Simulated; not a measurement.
SnCl2: gradients before and after relaxing the atoms

Start: an entry of the Crystallography Open Database (COD), taken as it stands.

```
Sn Cl
1.0
     7.79300    0.00000    0.00000
     0.00000    4.43000    0.00000
     0.00000    0.00000    9.20700
Sn Cl
4 8
Direct
  0.23100 0.25000 0.92600
  0.76900 0.75000 0.07400
  0.73100 0.25000 0.57400
  0.26900 0.75000 0.42600
  0.02200 0.25000 0.15500
  0.97800 0.75000 0.84500
  0.52200 0.25000 0.34500
  0.47800 0.75000 0.65500
  0.64400 0.25000 0.92500
  0.35600 0.75000 0.07500
  0.14400 0.25000 0.57500
  0.85600 0.75000 0.42500
```

Atoms are numbered from 1 in the order listed; like atoms form one site, named after its first atom.

Computed with an electronic-structure code: DFT, PBE, plane waves and PAW, scalar-relativistic, 420 eV cutoff, Γ-centred 4×6×3 k-points, Fermi–Dirac smearing 0.01 eV.

The largest force at the start is 0.051 eV/Å. Relaxing the ions at fixed cell moves them by 0.040 Å at most (atom 8, Cl) and 0.032 Å rms.

| site | atom | moved (Å) | first shell before | first shell after | V_zz before (10²¹ V/m²) | η before |
| --- | --- | --- | --- | --- | --- | --- |
| Sn | 1 | 0.014 | 7 Cl at 2.66–3.30 Å | 7 Cl at 2.66–3.28 Å | -6.80 | 0.83 |
| Cl5 | 5 | 0.040 | 3 Sn at 2.66–3.06 Å | 3 Sn at 2.66–3.03 Å | 6.00 | 0.06 |
| Cl9 | 9 | 0.036 | 4 Sn at 2.78–3.30 Å | 4 Sn at 2.79–3.28 Å | -6.72 | 0.56 |

Question: How do the gradients change?

Answer: 

```
site  atom  V_zz after  η after  change of V_zz
  Sn     1       -6.51     0.80           +0.29
 Cl5     5        5.92     0.14           -0.08
 Cl9     9       -6.35     0.56           +0.37
```

The largest change of V_zz is on Cl9, from -6.72 to -6.35. The whole tensor moves most on Sn, by 0.66 along its most changed direction. In per cent, |V_zz| changes by -4 on Sn, -5 to -1 on Cl (all sites that start above 0.5).

Without spin–orbit coupling (the program notes it for Sn) the gradients can shift by some per cent, and by up to a factor of two, as the program warns.

Of two timed runs behind this (inputs of 12 atoms), the shorter took 40 s of wall time and the longer 90 s, on one thread of Arm Neoverse V2. Launch command: `dft run input.yaml --threads 1 --pin off --max-ram 3072MiB --backend cpu --events-out ev --progress --plain --runs-dir out`. The hosts were shared, so the times are rough. The program was a development build.
